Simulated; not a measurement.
## Compressing Co3W: a fit and a missing row

Co3W, P6_3/mmc, a = 5.046 Å, c = 4.045 Å. The structure is a COD entry; whether it is the stable form wasn't checked. The program: PBEsol, PAW, 420 eV, Γ-centred 12×12×10 mesh on 8 atoms, Gaussian smearing 0.10 eV; collinear spin, largest moment 0.3 μB. Shape and atoms are relaxed at each volume; pressure is positive in compression.

| V (Å³/atom) | P (GPa) |
| --- | --- |
| 9.811 | 52.42 |
| 10.145 | 35.74 |
| 10.480 | 21.78 |
| 10.814 | ? |
| 11.148 | 0.00 |
| 11.483 | -8.47 |
| 11.817 | -15.65 |
| 12.263 | -23.55 |

Question: Take V0 = 11.148 Å³/atom, fit the third-order Birch–Murnaghan form to the other rows, and predict the missing pressure.

Answer: With the Eulerian strain f = ½[(V0/V)^(2/3) − 1] and y = P/[3f(1 + 2f)^(5/2)], the form is the line y = B0 + 1.5 B0 (B0′ − 4) f. Rows (f, y): 0.04445, 317.7; 0.03244, 313.8; 0.02103, 311.4; -0.00977, 303.6; -0.01905, 301.8; -0.03079, 298.9. Means f = 0.006385, y = 307.87; Σ(Δf)² = 0.004632, ΣΔfΔy = 1.137; the slope is their ratio. y = 306.3 + 245.5 f GPa, so B0 = 306.3 GPa and B0′ = 4 + 2 × (245.5)/(3 × 306.3) = 4.53. At V = 10.814, f = 0.01024, y = 308.81 and P = 9.98 GPa. The run gave 9.97 GPa, so the fit is 0.01 GPa too high, within the rms miss on the fitted rows (0.04 GPa). Note that the largest moment runs from 0.00 to 0.41 μB along the series.

The largest moment runs from 0.00 to 0.41 μB along the series, so B0 and B0′ hold the change of the moment too.

Spin–orbit coupling is left out, which can shift energies with elements as heavy as these.

Co3W comes out very stiff, with a bulk modulus of 306.3 GPa, close to that of elemental tungsten and well above that of cobalt, although only a quarter of the atoms are tungsten. The likely reason is strong hybridisation between Co 3d and the more extended W 5d states, which fills bonding d levels and makes the cohesion sensitive to volume. Under compression, the rising kinetic energy of the electrons and the overlap of the ion cores stiffen the lattice further, hence a pressure derivative of 4.53. The cell is somewhat smaller than the measured one, as is common for PBEsol in 3d metals, so the stiffness is probably overestimated too.

The smooth fit suggests that magnetism adds either little to the pressure or a part that varies gradually with volume; d-band broadening on compression would normally weaken the moment. Because the missing point lies between fitted volumes, its close prediction supports interpolation but doesn't test the equation of state at stronger compression.

Wall-clock times with 8 atoms in the input, where recorded: PBEsol fixed-volume relaxation (7 runs), 81 s to 2.1 min each on 2 threads of AMD EPYC 9R45 (Zen 5); PBEsol cell relaxation, 2.4 min on 2 threads of Intel Xeon 6975P-C (Granite Rapids). Launch command: `dft run input.yaml --threads 2 --pin off --max-ram 5120MiB --backend cpu --events-out ev --progress --plain --runs-dir out`. This isn't a like-for-like benchmark. The hosts were shared, so the times are rough. The program was a development build.
